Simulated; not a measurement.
Input, command and steps of a relaxation.

```yaml
crystal:
  lattice:
    - [-6.3365469572, 0.0, -4.4631407452]
    - [6.3365469572, 0.0, -4.4631407452]
    - [0.0, -6.3365469572, 4.4631407452]
  atoms:
    - { symbol: Al, position: [1.00141257, 0.7524926815, 0.2491434936] }
    - { symbol: Al, position: [0.2522690763, 0.0033491878, 0.7508565064] }
    - { symbol: Al, position: [0.2477309237, 0.49858743, 0.2510801115] }
    - { symbol: Al, position: [0.7524926815, 0.00141257, 0.2491434936] }
    - { symbol: Al, position: [1.0033491878, 0.2522690763, 0.7508565064] }
    - { symbol: Al, position: [0.4966508122, 0.7475073185, 0.7489198885] }
    - { symbol: Al, position: [0.49858743, 0.2477309237, 0.2510801115] }
    - { symbol: Al, position: [0.7475073185, 0.4966508122, 0.7489198885] }
    - { symbol: Cr, position: [0.75, 0.75, 0.5], spin: 3.0 }
    - { symbol: Ga, position: [-0.0020669421, -0.0020669421, -0.0053685727] }
    - { symbol: Ga, position: [-0.0033016306, 0.5020669421, 0.5] }
    - { symbol: Ga, position: [0.5020669421, -0.0033016306, 0.5] }
    - { symbol: Ga, position: [0.75, 0.25, 0.0] }
    - { symbol: Ga, position: [0.25, 0.75, 0.0] }
    - { symbol: Ga, position: [0.25, 0.25, 0.5] }
    - { symbol: Ga, position: [0.5033016306, 0.5033016306, 0.0053685727] }
    - { symbol: "N", position: [0.0076448749, 0.7633133908, 0.5] }
    - { symbol: "N", position: [0.2552353174, 0.0048797839, -0.001558614] }
    - { symbol: "N", position: [0.2515252603, 0.5048122698, 0.5] }
    - { symbol: "N", position: [0.7633133908, 0.0076448749, 0.5] }
    - { symbol: "N", position: [0.0048797839, 0.2552353174, -0.001558614] }
    - { symbol: "N", position: [0.5064383979, 0.7567939314, 0.001558614] }
    - { symbol: "N", position: [0.5048122698, 0.2515252603, 0.5] }
    - { symbol: "N", position: [0.7567939314, 0.5064383979, 0.001558614] }
    - { symbol: "N", position: [0.9951877302, 0.9951877302, 0.2467129904] }
    - { symbol: "N", position: [0.2484747397, 0.2484747397, 0.7532870096] }
    - { symbol: "N", position: [0.2447646826, 0.7432060686, 0.2496444665] }
    - { symbol: "N", position: [0.7432060686, 0.2447646826, 0.2496444665] }
    - { symbol: "N", position: [0.9935616021, 0.4951202161, 0.7503555335] }
    - { symbol: "N", position: [0.4951202161, 0.9935616021, 0.7503555335] }
    - { symbol: "N", position: [0.4923551251, 0.4923551251, 0.2556685159] }
    - { symbol: "N", position: [0.7366866092, 0.7366866092, 0.7443314841] }
  host:
    lattice:
      - [3.1682734786, 0.0, 0.0]
      - [0.0, 3.1682734786, 0.0]
      - [0.0, 0.0, 4.4631407452]
    atoms:
      - { symbol: Al, position: [0.5, 0.5, 0.5] }
      - { symbol: Ga, position: [0.0, 0.0, 0.0] }
      - { symbol: "N", position: [0.5, 0.0, 0.7382749166] }
      - { symbol: "N", position: [0.0, 0.5, 0.2617250834] }
total_charge: 1
basis:
  ecutwfc: 420
  xc_grid: 2
kpoints:
  mp_grid: { grid: [4, 4, 4], shift: [0.5, 0.5, 0.5] }
hamiltonian:
  xc: pbe
scf:
  occupations: { method: gaussian, width: 0.01 }
output:
  forces: true
  stress: false
  eigenvalues: true
  populations: true
  charged_corrections:
    defect_position: [0.75, 0.75, 0.5]
    epsilon: [[9.6244, 0.0, 0.0], [0.0, 9.6244, 0.0], [0.0, 0.0, 9.6691]]
  write_density: true
  write_potential: true
  elf: true
  volumetric_format: npy
magnetization:
  spin_polarized: true
relax:
  adjacent_minimum: "off"
  f_tol: 0.025
  max_steps: 45
```

```bash
dft run input.yaml --threads 4 --pin off --max-ram 8192MiB --backend cpu --events-out ev --progress --plain --runs-dir out
```

The calculation used DFT PBE, scalar-relativistic, plane waves, PAW.

The cell holds a point defect: Cr on a Ga site (a), charge +1.

Of 5 frames 5 are shown, positions in Å and forces in eV/Å; the SCF threshold varies from step to step.

```xyz
32
Lattice="-6.3365 0.0000 -4.4631 6.3365 0.0000 -4.4631 0.0000 -6.3365 4.4631" Properties=species:S:1:pos:R:3:forces:R:3 pbc="T T T" step=1 free_energy_over_end_meV_per_atom=12.11
Al   -1.5773   -1.5787   -6.7160   -0.0428    0.5669   -0.3319
Al   -1.5773   -4.7578    2.2103   -0.0428   -0.5669   -0.3319
Al    1.5896   -1.5910   -2.2103    0.5669    0.0428    0.3319
Al   -4.7593   -1.5787   -2.2528    0.0428    0.5669   -0.3319
Al   -4.7593   -4.7578   -2.2528    0.0428   -0.5669   -0.3319
Al    1.5896   -4.7456   -2.2103    0.5669   -0.0428    0.3319
Al   -1.5896   -1.5910   -2.2103   -0.5669    0.0428    0.3319
Al   -1.5896   -4.7456   -2.2103   -0.5669   -0.0428    0.3319
Cr    0.0000   -3.1683   -4.4631    0.0000    0.0000    0.0000
Ga    0.0000    0.0340   -0.0055    0.0000   -0.4859   -0.2378
Ga    3.2023   -3.1683    0.0055   -0.4859    0.0000    0.2378
Ga   -3.2023   -3.1683    0.0055    0.4859    0.0000    0.2378
Ga   -3.1683    0.0000   -4.4631    0.0000    0.0000    0.0000
Ga    3.1683    0.0000   -4.4631    0.0000    0.0000    0.0000
Ga    0.0000   -3.1683    0.0000    0.0000    0.0000    0.0000
Ga    0.0000   -0.0340   -4.4687    0.0000    0.4859   -0.2378
N     4.7883   -3.1683   -1.2093    0.9652    0.0000    1.4432
N    -1.5864    0.0099   -1.1679    0.1623    0.0852   -0.0026
N     1.6050   -3.1683   -1.1441   -0.0053    0.0000   -0.1626
N    -4.7883   -3.1683   -1.2093   -0.9652    0.0000    1.4432
N     1.5864    0.0099   -1.1679   -0.1623    0.0852   -0.0026
N     1.5864   -0.0099   -5.6310   -0.1623   -0.0852   -0.0026
N    -1.6050   -3.1683   -1.1441    0.0053    0.0000   -0.1626
N    -1.5864   -0.0099   -5.6310    0.1623   -0.0852   -0.0026
N     0.0000   -1.5633   -7.7822    0.0000   -0.0053    0.1626
N     0.0000   -4.7732    1.1441    0.0000    0.0053    0.1626
N     3.1584   -1.5819   -3.2953   -0.0852   -0.1623    0.0026
N    -3.1584   -1.5819   -3.2953    0.0852   -0.1623    0.0026
N    -3.1584   -4.7547   -3.2953    0.0852    0.1623    0.0026
N     3.1584   -4.7547   -3.2953   -0.0852    0.1623    0.0026
N     0.0000   -1.6201   -3.2538    0.0000   -0.9652   -1.4432
N     0.0000   -4.7165   -3.2538    0.0000    0.9652   -1.4432
32
Lattice="-6.3365 0.0000 -4.4631 6.3365 0.0000 -4.4631 0.0000 -6.3365 4.4631" Properties=species:S:1:pos:R:3:forces:R:3 pbc="T T T" step=2 free_energy_over_end_meV_per_atom=3.15
Al   -1.5780   -1.5781   -6.6987   -0.0216    0.3584   -0.1994
Al   -1.5780   -4.7584    2.2276   -0.0216   -0.3584   -0.1994
Al    1.5902   -1.5903   -2.2276    0.3584    0.0216    0.1994
Al   -4.7586   -1.5781   -2.2356    0.0216    0.3584   -0.1994
Al   -4.7586   -4.7584   -2.2356    0.0216   -0.3584   -0.1994
Al    1.5902   -4.7463   -2.2276    0.3584   -0.0216    0.1994
Al   -1.5902   -1.5903   -2.2276   -0.3584    0.0216    0.1994
Al   -1.5902   -4.7463   -2.2276   -0.3584   -0.0216    0.1994
Cr    0.0000   -3.1683   -4.4631    0.0000    0.0000    0.0000
Ga    0.0000   -0.0057   -0.0149    0.0000   -0.1642   -0.1071
Ga    3.1626   -3.1683    0.0149   -0.1642    0.0000    0.1071
Ga   -3.1626   -3.1683    0.0149    0.1642    0.0000    0.1071
Ga   -3.1683    0.0000   -4.4631    0.0000    0.0000    0.0000
Ga    3.1683    0.0000   -4.4631    0.0000    0.0000    0.0000
Ga    0.0000   -3.1683    0.0000    0.0000    0.0000    0.0000
Ga    0.0000    0.0057   -4.4781    0.0000    0.1642   -0.1071
N     4.7950   -3.1683   -1.1550    0.5570    0.0000    0.7254
N    -1.5844    0.0002   -1.1701    0.0957    0.0032   -0.0222
N     1.5903   -3.1683   -1.1655    0.0328    0.0000   -0.0085
N    -4.7950   -3.1683   -1.1550   -0.5570    0.0000    0.7254
N     1.5844    0.0002   -1.1701   -0.0957    0.0032   -0.0222
N     1.5844   -0.0002   -5.6333   -0.0957   -0.0032   -0.0222
N    -1.5903   -3.1683   -1.1655   -0.0328    0.0000   -0.0085
N    -1.5844   -0.0002   -5.6333    0.0957   -0.0032   -0.0222
N     0.0000   -1.5780   -7.7608    0.0000    0.0328    0.0085
N     0.0000   -4.7585    1.1655    0.0000   -0.0328    0.0085
N     3.1681   -1.5839   -3.2930   -0.0032   -0.0957    0.0222
N    -3.1681   -1.5839   -3.2930    0.0032   -0.0957    0.0222
N    -3.1681   -4.7527   -3.2930    0.0032    0.0957    0.0222
N     3.1681   -4.7527   -3.2930   -0.0032    0.0957    0.0222
N     0.0000   -1.6267   -3.3081    0.0000   -0.5570   -0.7254
N     0.0000   -4.7098   -3.3081    0.0000    0.5570   -0.7254
32
Lattice="-6.3365 0.0000 -4.4631 6.3365 0.0000 -4.4631 0.0000 -6.3365 4.4631" Properties=species:S:1:pos:R:3:forces:R:3 pbc="T T T" step=3 free_energy_over_end_meV_per_atom=0.10
Al   -1.5705   -1.5645   -6.6949   -0.0033    0.0301   -0.0458
Al   -1.5705   -4.7720    2.2314   -0.0033   -0.0301   -0.0458
Al    1.6038   -1.5978   -2.2314    0.0301    0.0033    0.0458
Al   -4.7661   -1.5645   -2.2318    0.0033    0.0301   -0.0458
Al   -4.7661   -4.7720   -2.2318    0.0033   -0.0301   -0.0458
Al    1.6038   -4.7387   -2.2314    0.0301   -0.0033    0.0458
Al   -1.6038   -1.5978   -2.2314   -0.0301    0.0033    0.0458
Al   -1.6038   -4.7387   -2.2314   -0.0301   -0.0033    0.0458
Cr    0.0000   -3.1683   -4.4631    0.0000    0.0000    0.0000
Ga    0.0000   -0.0125   -0.0250    0.0000   -0.0065    0.0240
Ga    3.1558   -3.1683    0.0250   -0.0065    0.0000   -0.0240
Ga   -3.1558   -3.1683    0.0250    0.0065    0.0000   -0.0240
Ga   -3.1683    0.0000   -4.4631    0.0000    0.0000    0.0000
Ga    3.1683    0.0000   -4.4631    0.0000    0.0000    0.0000
Ga    0.0000   -3.1683    0.0000    0.0000    0.0000    0.0000
Ga    0.0000    0.0125   -4.4882    0.0000    0.0065    0.0240
N     4.8231   -3.1683   -1.1181   -0.1363    0.0000   -0.0318
N    -1.5819   -0.0123   -1.1735   -0.0008    0.0317   -0.0203
N     1.5949   -3.1683   -1.1630   -0.0078    0.0000   -0.0302
N    -4.8231   -3.1683   -1.1181    0.1363    0.0000   -0.0318
N     1.5819   -0.0123   -1.1735    0.0008    0.0317   -0.0203
N     1.5819    0.0123   -5.6366    0.0008   -0.0317   -0.0203
N    -1.5949   -3.1683   -1.1630    0.0078    0.0000   -0.0302
N    -1.5819    0.0123   -5.6366   -0.0008   -0.0317   -0.0203
N     0.0000   -1.5734   -7.7633    0.0000   -0.0078    0.0302
N     0.0000   -4.7631    1.1630    0.0000    0.0078    0.0302
N     3.1805   -1.5863   -3.2896   -0.0317    0.0008    0.0203
N    -3.1805   -1.5863   -3.2896    0.0317    0.0008    0.0203
N    -3.1805   -4.7502   -3.2896    0.0317   -0.0008    0.0203
N     3.1805   -4.7502   -3.2896   -0.0317   -0.0008    0.0203
N     0.0000   -1.6548   -3.3450    0.0000    0.1363    0.0318
N     0.0000   -4.6817   -3.3450    0.0000   -0.1363    0.0318
32
Lattice="-6.3365 0.0000 -4.4631 6.3365 0.0000 -4.4631 0.0000 -6.3365 4.4631" Properties=species:S:1:pos:R:3:forces:R:3 pbc="T T T" step=4 free_energy_over_end_meV_per_atom=0.01
Al   -1.5724   -1.5638   -6.6987    0.0040   -0.0018    0.0059
Al   -1.5724   -4.7728    2.2276    0.0040    0.0018    0.0059
Al    1.6045   -1.5958   -2.2276   -0.0018   -0.0040   -0.0059
Al   -4.7641   -1.5638   -2.2356   -0.0040   -0.0018    0.0059
Al   -4.7641   -4.7728   -2.2356   -0.0040    0.0018    0.0059
Al    1.6045   -4.7407   -2.2276   -0.0018    0.0040   -0.0059
Al   -1.6045   -1.5958   -2.2276    0.0018   -0.0040   -0.0059
Al   -1.6045   -4.7407   -2.2276    0.0018    0.0040   -0.0059
Cr    0.0000   -3.1683   -4.4631    0.0000    0.0000    0.0000
Ga    0.0000   -0.0145   -0.0249    0.0000    0.0334    0.0171
Ga    3.1538   -3.1683    0.0249    0.0334    0.0000   -0.0171
Ga   -3.1538   -3.1683    0.0249   -0.0334    0.0000   -0.0171
Ga   -3.1683    0.0000   -4.4631    0.0000    0.0000    0.0000
Ga    3.1683    0.0000   -4.4631    0.0000    0.0000    0.0000
Ga    0.0000   -3.1683    0.0000    0.0000    0.0000    0.0000
Ga    0.0000    0.0145   -4.4881    0.0000   -0.0334    0.0171
N     4.8162   -3.1683   -1.1209   -0.0084    0.0000    0.0161
N    -1.5823   -0.0092   -1.1737   -0.0008   -0.0082   -0.0042
N     1.5937   -3.1683   -1.1635   -0.0054    0.0000   -0.0003
N    -4.8162   -3.1683   -1.1209    0.0084    0.0000    0.0161
N     1.5823   -0.0092   -1.1737    0.0008   -0.0082   -0.0042
N     1.5823    0.0092   -5.6368    0.0008    0.0082   -0.0042
N    -1.5937   -3.1683   -1.1635    0.0054    0.0000   -0.0003
N    -1.5823    0.0092   -5.6368   -0.0008    0.0082   -0.0042
N     0.0000   -1.5745   -7.7627    0.0000   -0.0054    0.0003
N     0.0000   -4.7620    1.1635    0.0000    0.0054    0.0003
N     3.1774   -1.5859   -3.2895    0.0082    0.0008    0.0042
N    -3.1774   -1.5859   -3.2895   -0.0082    0.0008    0.0042
N    -3.1774   -4.7506   -3.2895   -0.0082   -0.0008    0.0042
N     3.1774   -4.7506   -3.2895    0.0082   -0.0008    0.0042
N     0.0000   -1.6480   -3.3422    0.0000    0.0084   -0.0161
N     0.0000   -4.6886   -3.3422    0.0000   -0.0084   -0.0161
32
Lattice="-6.3365 0.0000 -4.4631 6.3365 0.0000 -4.4631 0.0000 -6.3365 4.4631" Properties=species:S:1:pos:R:3:forces:R:3 pbc="T T T" step=5 free_energy_over_end_meV_per_atom=0.00
Al   -1.5721   -1.5637   -6.6983    0.0002    0.0024   -0.0030
Al   -1.5721   -4.7728    2.2280    0.0002   -0.0024   -0.0030
Al    1.6045   -1.5962   -2.2280    0.0024   -0.0002    0.0030
Al   -4.7644   -1.5637   -2.2351   -0.0002    0.0024   -0.0030
Al   -4.7644   -4.7728   -2.2351   -0.0002   -0.0024   -0.0030
Al    1.6045   -4.7404   -2.2280    0.0024    0.0002    0.0030
Al   -1.6045   -1.5962   -2.2280   -0.0024   -0.0002    0.0030
Al   -1.6045   -4.7404   -2.2280   -0.0024    0.0002    0.0030
Cr    0.0000   -3.1683   -4.4631    0.0000    0.0000    0.0000
Ga    0.0000   -0.0131   -0.0242    0.0000    0.0095    0.0054
Ga    3.1552   -3.1683    0.0242    0.0095    0.0000   -0.0054
Ga   -3.1552   -3.1683    0.0242   -0.0095    0.0000   -0.0054
Ga   -3.1683    0.0000   -4.4631    0.0000    0.0000    0.0000
Ga    3.1683    0.0000   -4.4631    0.0000    0.0000    0.0000
Ga    0.0000   -3.1683    0.0000    0.0000    0.0000    0.0000
Ga    0.0000    0.0131   -4.4873    0.0000   -0.0095    0.0054
N     4.8163   -3.1683   -1.1205   -0.0030    0.0000    0.0090
N    -1.5822   -0.0096   -1.1737   -0.0002   -0.0016   -0.0018
N     1.5939   -3.1683   -1.1636   -0.0047    0.0000   -0.0020
N    -4.8163   -3.1683   -1.1205    0.0030    0.0000    0.0090
N     1.5822   -0.0096   -1.1737    0.0002   -0.0016   -0.0018
N     1.5822    0.0096   -5.6369    0.0002    0.0016   -0.0018
N    -1.5939   -3.1683   -1.1636    0.0047    0.0000   -0.0020
N    -1.5822    0.0096   -5.6369   -0.0002    0.0016   -0.0018
N     0.0000   -1.5744   -7.7627    0.0000   -0.0047    0.0020
N     0.0000   -4.7621    1.1636    0.0000    0.0047    0.0020
N     3.1779   -1.5861   -3.2894    0.0016    0.0002    0.0018
N    -3.1779   -1.5861   -3.2894   -0.0016    0.0002    0.0018
N    -3.1779   -4.7505   -3.2894   -0.0016   -0.0002    0.0018
N     3.1779   -4.7505   -3.2894    0.0016   -0.0002    0.0018
N     0.0000   -1.6481   -3.3427    0.0000    0.0030   -0.0090
N     0.0000   -4.6885   -3.3427    0.0000   -0.0030   -0.0090
```

It took 5.7 min on 4 threads of Arm Neoverse V1, on a shared host, peak memory 1.8 GiB.

Only parallel moments were tried here.